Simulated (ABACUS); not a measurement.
Write an ASE script for ABACUS 3.10.1 that does the following.

| Property | Result |
| --- | --- |
| Task | relaxation of cell and atoms |
| Functional | LDA |
| Potentials or basis | GBRV ultrasoft 1.5 LDA |
| Cutoff | 544 eV |
| Density cutoff | 4354 eV |
| Basis | plane waves |
| k mesh | 7 × 7 × 7 |
| Occupations | fermi-dirac, width 0.05 eV |
| Spin | no spin polarisation |
| Optimiser | ASE FIRE |
| Force threshold | 0.01 eV/Å |
| Max steps | 60 |
| Cell moves | yes |
| Radial cutoff of the potentials (pseudo_rcut) | 10 bohr |
| SCF threshold on the density | 1e-08 |
| Max SCF steps | 100 |
| Eigensolver | dav |
| Mixing | broyden |
| Mixing share | 0.7 |
| Symmetry key | 1 |
| Bands | 16 |

The structure of ZrO2 lies in ZrO2.cif:

```cif
data_ZrO2
_cell_length_a 5.09014541
_cell_length_b 5.09014541
_cell_length_c 5.09014541
_cell_angle_alpha 90.00000000
_cell_angle_beta 90.00000000
_cell_angle_gamma 90.00000000
_space_group_name_H-M_alt 'Fm-3m'
_space_group_name_Hall '-F 4 2 3'
_space_group_IT_number 225
loop_
_space_group_symop_operation_xyz
'x,y,z'
'-x,-y,-z'
'-y,x,z'
'y,-x,-z'
'-x,-y,z'
'x,y,-z'
'y,-x,z'
'-y,x,-z'
'x,-y,-z'
'-x,y,z'
'-y,-x,-z'
'y,x,z'
'-x,y,-z'
'x,-y,z'
'y,x,-z'
'-y,-x,z'
'z,x,y'
'-z,-x,-y'
'z,-y,x'
'-z,y,-x'
'z,-x,-y'
'-z,x,y'
'z,y,-x'
'-z,-y,x'
'-z,x,-y'
'z,-x,y'
'-z,-y,-x'
'z,y,x'
'-z,-x,y'
'z,x,-y'
'-z,y,x'
'z,-y,-x'
'y,z,x'
'-y,-z,-x'
'x,z,-y'
'-x,-z,y'
'-y,z,-x'
'y,-z,x'
'-x,z,y'
'x,-z,-y'
'-y,-z,x'
'y,z,-x'
'-x,-z,-y'
'x,z,y'
'y,-z,-x'
'-y,z,x'
'x,-z,y'
'-x,z,-y'
'x,y+1/2,z+1/2'
'-x,-y+1/2,-z+1/2'
'-y,x+1/2,z+1/2'
'y,-x+1/2,-z+1/2'
'-x,-y+1/2,z+1/2'
'x,y+1/2,-z+1/2'
'y,-x+1/2,z+1/2'
'-y,x+1/2,-z+1/2'
'x,-y+1/2,-z+1/2'
'-x,y+1/2,z+1/2'
'-y,-x+1/2,-z+1/2'
'y,x+1/2,z+1/2'
'-x,y+1/2,-z+1/2'
'x,-y+1/2,z+1/2'
'y,x+1/2,-z+1/2'
'-y,-x+1/2,z+1/2'
'z,x+1/2,y+1/2'
'-z,-x+1/2,-y+1/2'
'z,-y+1/2,x+1/2'
'-z,y+1/2,-x+1/2'
'z,-x+1/2,-y+1/2'
'-z,x+1/2,y+1/2'
'z,y+1/2,-x+1/2'
'-z,-y+1/2,x+1/2'
'-z,x+1/2,-y+1/2'
'z,-x+1/2,y+1/2'
'-z,-y+1/2,-x+1/2'
'z,y+1/2,x+1/2'
'-z,-x+1/2,y+1/2'
'z,x+1/2,-y+1/2'
'-z,y+1/2,x+1/2'
'z,-y+1/2,-x+1/2'
'y,z+1/2,x+1/2'
'-y,-z+1/2,-x+1/2'
'x,z+1/2,-y+1/2'
'-x,-z+1/2,y+1/2'
'-y,z+1/2,-x+1/2'
'y,-z+1/2,x+1/2'
'-x,z+1/2,y+1/2'
'x,-z+1/2,-y+1/2'
'-y,-z+1/2,x+1/2'
'y,z+1/2,-x+1/2'
'-x,-z+1/2,-y+1/2'
'x,z+1/2,y+1/2'
'y,-z+1/2,-x+1/2'
'-y,z+1/2,x+1/2'
'x,-z+1/2,y+1/2'
'-x,z+1/2,-y+1/2'
'x+1/2,y,z+1/2'
'-x+1/2,-y,-z+1/2'
'-y+1/2,x,z+1/2'
'y+1/2,-x,-z+1/2'
'-x+1/2,-y,z+1/2'
'x+1/2,y,-z+1/2'
'y+1/2,-x,z+1/2'
'-y+1/2,x,-z+1/2'
'x+1/2,-y,-z+1/2'
'-x+1/2,y,z+1/2'
'-y+1/2,-x,-z+1/2'
'y+1/2,x,z+1/2'
'-x+1/2,y,-z+1/2'
'x+1/2,-y,z+1/2'
'y+1/2,x,-z+1/2'
'-y+1/2,-x,z+1/2'
'z+1/2,x,y+1/2'
'-z+1/2,-x,-y+1/2'
'z+1/2,-y,x+1/2'
'-z+1/2,y,-x+1/2'
'z+1/2,-x,-y+1/2'
'-z+1/2,x,y+1/2'
'z+1/2,y,-x+1/2'
'-z+1/2,-y,x+1/2'
'-z+1/2,x,-y+1/2'
'z+1/2,-x,y+1/2'
'-z+1/2,-y,-x+1/2'
'z+1/2,y,x+1/2'
'-z+1/2,-x,y+1/2'
'z+1/2,x,-y+1/2'
'-z+1/2,y,x+1/2'
'z+1/2,-y,-x+1/2'
'y+1/2,z,x+1/2'
'-y+1/2,-z,-x+1/2'
'x+1/2,z,-y+1/2'
'-x+1/2,-z,y+1/2'
'-y+1/2,z,-x+1/2'
'y+1/2,-z,x+1/2'
'-x+1/2,z,y+1/2'
'x+1/2,-z,-y+1/2'
'-y+1/2,-z,x+1/2'
'y+1/2,z,-x+1/2'
'-x+1/2,-z,-y+1/2'
'x+1/2,z,y+1/2'
'y+1/2,-z,-x+1/2'
'-y+1/2,z,x+1/2'
'x+1/2,-z,y+1/2'
'-x+1/2,z,-y+1/2'
'x+1/2,y+1/2,z'
'-x+1/2,-y+1/2,-z'
'-y+1/2,x+1/2,z'
'y+1/2,-x+1/2,-z'
'-x+1/2,-y+1/2,z'
'x+1/2,y+1/2,-z'
'y+1/2,-x+1/2,z'
'-y+1/2,x+1/2,-z'
'x+1/2,-y+1/2,-z'
'-x+1/2,y+1/2,z'
'-y+1/2,-x+1/2,-z'
'y+1/2,x+1/2,z'
'-x+1/2,y+1/2,-z'
'x+1/2,-y+1/2,z'
'y+1/2,x+1/2,-z'
'-y+1/2,-x+1/2,z'
'z+1/2,x+1/2,y'
'-z+1/2,-x+1/2,-y'
'z+1/2,-y+1/2,x'
'-z+1/2,y+1/2,-x'
'z+1/2,-x+1/2,-y'
'-z+1/2,x+1/2,y'
'z+1/2,y+1/2,-x'
'-z+1/2,-y+1/2,x'
'-z+1/2,x+1/2,-y'
'z+1/2,-x+1/2,y'
'-z+1/2,-y+1/2,-x'
'z+1/2,y+1/2,x'
'-z+1/2,-x+1/2,y'
'z+1/2,x+1/2,-y'
'-z+1/2,y+1/2,x'
'z+1/2,-y+1/2,-x'
'y+1/2,z+1/2,x'
'-y+1/2,-z+1/2,-x'
'x+1/2,z+1/2,-y'
'-x+1/2,-z+1/2,y'
'-y+1/2,z+1/2,-x'
'y+1/2,-z+1/2,x'
'-x+1/2,z+1/2,y'
'x+1/2,-z+1/2,-y'
'-y+1/2,-z+1/2,x'
'y+1/2,z+1/2,-x'
'-x+1/2,-z+1/2,-y'
'x+1/2,z+1/2,y'
'y+1/2,-z+1/2,-x'
'-y+1/2,z+1/2,x'
'x+1/2,-z+1/2,y'
'-x+1/2,z+1/2,-y'
loop_
_atom_site_label
_atom_site_type_symbol
_atom_site_symmetry_multiplicity
_atom_site_Wyckoff_symbol
_atom_site_fract_x
_atom_site_fract_y
_atom_site_fract_z
_atom_site_occupancy
Zr1 Zr 4 a 0.0000000000 0.0000000000 0.0000000000 1
O1 O 8 c 0.2500000000 0.2500000000 0.7500000000 1
```

Measurements of this composition are mostly on another form, of space group No. 14.

One way to write it, as run:

run_abacus.py

```python
"""Relaxation by an ASE optimiser with ABACUS as a small file-based calculator."""
import re
import subprocess
import spglib
from ase import Atoms
import numpy as np
from ase.calculators.calculator import Calculator, all_changes
from ase.filters import FrechetCellFilter
from ase.io import read
from ase.optimize import FIRE
from ase.stress import full_3x3_to_voigt_6_stress
from ase.units import Bohr, GPa

atoms = read("ZrO2.cif")
cell, frac, numbers = spglib.standardize_cell((atoms.cell[:], atoms.get_scaled_positions(), atoms.numbers), to_primitive=True, symprec=1e-4)
atoms = Atoms(numbers=numbers, cell=cell, scaled_positions=frac, pbc=True)  # the primitive cell
atoms = atoms[(-atoms.numbers).argsort(kind="stable")]  # ABACUS lists atoms element by element
pseudo = {'Zr': 'zr_lda_v1.uspp.F.UPF', 'O': 'o_lda_v1.2.uspp.F.UPF'}
orbital = {}
magmoms = None
kmesh = [7, 7, 7]
params = {
    'suffix': 'ZrO2',
    'calculation': 'scf',
    'basis_type': 'pw',
    'pseudo_dir': './',
    'symmetry': 1,
    'dft_functional': 'pz',
    'ecutwfc': 40,
    'pseudo_rcut': 10,
    'nspin': 1,
    'nbands': 16,
    'ks_solver': 'dav',
    'smearing_method': 'fd',
    'smearing_sigma': 0.00367493,
    'scf_thr': 1e-08,
    'scf_nmax': 100,
    'mixing_type': 'broyden',
    'mixing_beta': 0.7,
    'cal_force': 1,
    'cal_stress': 1,
    'ecutrho': 320,
    'kpar': 4,
}

def write_input(atoms):
    symbols = atoms.get_chemical_symbols()
    elements = list(dict.fromkeys(symbols))
    lines = ["ATOMIC_SPECIES"] + [f"{e} {atoms.get_masses()[symbols.index(e)]:.4f} {pseudo[e]}" for e in elements]
    if orbital:
        lines += ["", "NUMERICAL_ORBITAL"] + [orbital[e] for e in elements]
    lines += ["", "LATTICE_CONSTANT", f"{1 / Bohr:.10f}", "", "LATTICE_VECTORS"]
    lines += [" ".join(f"{x:.10f}" for x in v) for v in atoms.cell]
    lines += ["", "ATOMIC_POSITIONS", "Direct"]
    for e in elements:
        lines += ["", e, "0.0", str(symbols.count(e))]
        for i, p in enumerate(atoms.get_scaled_positions(wrap=False)):
            if symbols[i] == e:
                mag = "" if magmoms is None else " mag " + " ".join(str(x) for x in (magmoms[i] if isinstance(magmoms[i], list) else [magmoms[i]]))
                lines.append(" ".join(f"{x:.10f}" for x in p) + " 1 1 1" + mag)
    open("STRU", "w").write("\n".join(lines) + "\n")
    open("KPT", "w").write("K_POINTS\n0\nGamma\n%d %d %d 0 0 0\n" % tuple(kmesh))
    open("INPUT", "w").write("INPUT_PARAMETERS\n" + "".join(f"{k:<20s}{v}\n" for k, v in params.items()))

class Abacus(Calculator):
    implemented_properties = ["energy", "free_energy", "forces", "stress"]

    def calculate(self, atoms=None, properties=("energy",), system_changes=all_changes):
        super().calculate(atoms, properties, system_changes)
        write_input(self.atoms)
        subprocess.run(['mpirun', '-np', '4', 'abacus'], check=True)
        log = open("OUT.ZrO2/running_scf.log").read()
        if "charge density convergence is achieved" not in log:
            raise RuntimeError("SCF not converged")
        rows = lambda title, n: np.array([l.split()[-3:] for l in log.split(title)[-1].split("\n")[2:2 + n]], float)
        energy = float(re.findall(r"FINAL_ETOT_IS (\S+)", log)[-1])
        stress = -rows("TOTAL-STRESS", 3) / 10 * GPa  # ABACUS prints kbar, compression positive
        self.results = dict(energy=energy, free_energy=energy, forces=rows("TOTAL-FORCE", len(self.atoms)), stress=full_3x3_to_voigt_6_stress(stress))

atoms.calc = Abacus()
opt = FIRE(FrechetCellFilter(atoms), logfile="opt.log", trajectory="relax.traj")
print("optimiser converged:", opt.run(fmax=0.01, steps=60))
```

Potentials or basis: GBRV ultrasoft 1.5 LDA, plane waves.

Command:

```bash
$ OMP_NUM_THREADS=1 python run_abacus.py > log
```

It gave:

```yaml
Relaxed_volume: 10.60 Å³/atom
Relaxed_cell: a = 3.556 Å, b = 3.556 Å, c = 3.556 Å, α = 60.00°, β = 60.00°, γ = 60.00°
Space_group_after_relaxing_to_0.05_Å: Fm-3m (No. 225)
Energy_gained_by_relaxing: 11.2 meV/atom
Ionic_steps: 12
Pressure_after_relaxing: -0.1 GPa
Band_gap_on_the_k_mesh: 3.44 eV, indirect (least direct gap 3.90 eV)
```

Caveat: there are fewer bands than atomic start orbitals, so a level may be missed at k points of high symmetry; an odd mesh through Γ misses points on the zone boundary, where band edges often lie.

Run time: 4.3 min on 4 MPI ranks on AMD EPYC 7R43 64-Core Processor (Zen 3) (shared host), peak memory 0.64 GiB a rank.
